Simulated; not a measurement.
## HgS (P6_3mc)

These are results of an electronic-structure code, DFT PBE, scalar-relativistic, plane waves, PAW, not measurements.

Settings: cutoff 420 eV, Γ-centred mesh 12×12×6 on the computed 4-atom cell, Gaussian smearing of 0.10 eV; no spin polarisation.

The structure is relaxed at this level of theory with its symmetry kept. This wurtzite form isn't the usual stable structure of the compound.

```yaml
crystal:
  lattice:
    - [4.23861, 0.00000, 0.00000]
    - [-2.11930, 3.67074, 0.00000]
    - [0.00000, 0.00000, 6.91818]
  atoms:
    - { symbol: Hg, position: [0.66667, 0.33333, 0.49922] }
    - { symbol: Hg, position: [0.33333, 0.66667, 0.99922] }
    - { symbol: S, position: [0.66667, 0.33333, 0.87578] }
    - { symbol: S, position: [0.33333, 0.66667, 0.37578] }
```

| Quantity | Value |
| --- | --- |
| Space group | P6_3mc (No. 186) |
| Volume per atom | 26.91 Å³ |
| Formation energy from the elements' standard states (Br, Hg as crystals; uncorrected) | -0.152 eV/atom |
| Kohn–Sham band gap | zero, with almost no states at the Fermi level |
| Density of states at the Fermi level | 0.00 states/eV per cell (so small that it hangs on the mesh: a semimetal, or crossings between mesh points) |
| Löwdin character within 0.5 eV of the Fermi level | S 3p 82 %, Hg 5d 14 % |
| Bulk modulus | 50 GPa |
| Its pressure derivative | 4.9 |
| Bader charges (e) | Hg (2 in the cell) 0.54, S (2 in the cell) -0.54 |

Spin-orbit coupling is left out, which matters for the bands of heavy elements.

Time and hardware: 11 of the runs behind this needed 12 s to 2.1 min of wall time each (median 50 s), on 1 to 10 threads of Arm Neoverse V1 or Intel Xeon Platinum 8259CL (Skylake/Cascade Lake), where recorded. Among them: PBE fixed-volume relaxation (7 runs), 43 to 72 s each on one thread; PBE single point, 2.1 min on one thread. The times give a sense of scale, and aren't a controlled comparison. Some hosts were shared with other jobs. The program was a development build.
